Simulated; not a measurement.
Input and command of a calculation (plane waves; scalar-relativistic PAW potentials unless the input names others):

```yaml
crystal:
  lattice:
    - [3.051850829, 0.0420614454, 0.0058085332]
    - [-1.4894991343, 2.9136770806, -0.028386564]
    - [0.0094361276, -0.0478008123, 4.7964980118]
  atoms:
    - { symbol: Ga, position: [0.3405328729, 0.6760270442, -0.0039206266] }
    - { symbol: Ga, position: [0.6440020415, 0.3191385852, 0.5066057941] }
    - { symbol: "N", position: [0.3529712765, 0.6723946156, 0.3736424425] }
    - { symbol: "N", position: [0.6624938091, 0.3324397551, 0.8736723901] }
basis:
  ecutwfc: 420
kpoints:
  mp_grid: { grid: [12, 12, 6] }
hamiltonian:
  xc: pbe
scf:
  occupations: { method: gaussian, width: 0.05 }
  max_iter: 3
output:
  forces: true
  eigenvalues: true
  stress: true
```

```bash
dft run input.yaml --threads 2 --pin off --max-ram 5120MiB --backend cpu --events-out ev --progress --plain --runs-dir out
```

Abridged log:
```
Basis set: ecut = 420 eV, 841 PW (Γ), exchange–correlation on 48×48×72 points (8 copies of the dense FFT grid, shifted against one another)
Bands: 22, of which v1, the nominal top of the filled ones, is band 18 counted from 1 (17 counted from 0)
Symmetry: 1 space group operations
k-points: 436 of 864 (time reversal used)
SCF iter   1: F=—  HF=-8334.873412 eV  |F-HF|=—  |Δ(HF+E_count)|=         —  Δρ=1.98e-3  dr2=6.79e-4  ethr=1.77e-3  ⟨swp⟩=4.2  Hψ=93385  notcnv=0
SCF iter   2: F=—  HF=-8334.873655 eV  |F-HF|=—  |Δ(HF+E_count)|=   2.43e-4  Δρ=1.08e-3  dr2=2.23e-4  ethr=1.89e-6  ⟨swp⟩=2.1  Hψ=43560  notcnv=0
SCF iter   3: F=—  HF=-8334.873763 eV  |F-HF|=—  |Δ(HF+E_count)|=   1.08e-4  Δρ=1.94e-4  dr2=1.67e-5  ethr=6.19e-7  ⟨swp⟩=2.0  Hψ=37332  notcnv=0
```

**Question.** Find the fault.

**Answer.** The fault is too few SCF iterations (scf.max_iter: not typed → 3, the first being the value of the sound run). Setting it back cures it. The log, from which this was withheld above, says: «Error: did not converge after 3 iterations: dr2 = 1.67e-5 (threshold 1.00e-7), under the density mixer `msr1`, which `scf.mixing.algorithm: auto` chose by the deck's other keys (type `scf.mixing.algorithm: msr1` to keep it); raise `scf.max_iter`, which need not help a stalled SCF, or adjust the mixing (`scf.mixing`) or, under a smearing, its width (`scf.occupations.width` …» The run stopped without converging. A reference run from the same start on usual settings converged with pressure 24.19 GPa, largest force 3.471 eV/Å, gap on the mesh 1.89 eV.

It took 19 s on 2 threads of AMD EPYC 7R43 64-Core Processor (Zen 3), with other jobs on the host, peak memory 0.66 GiB.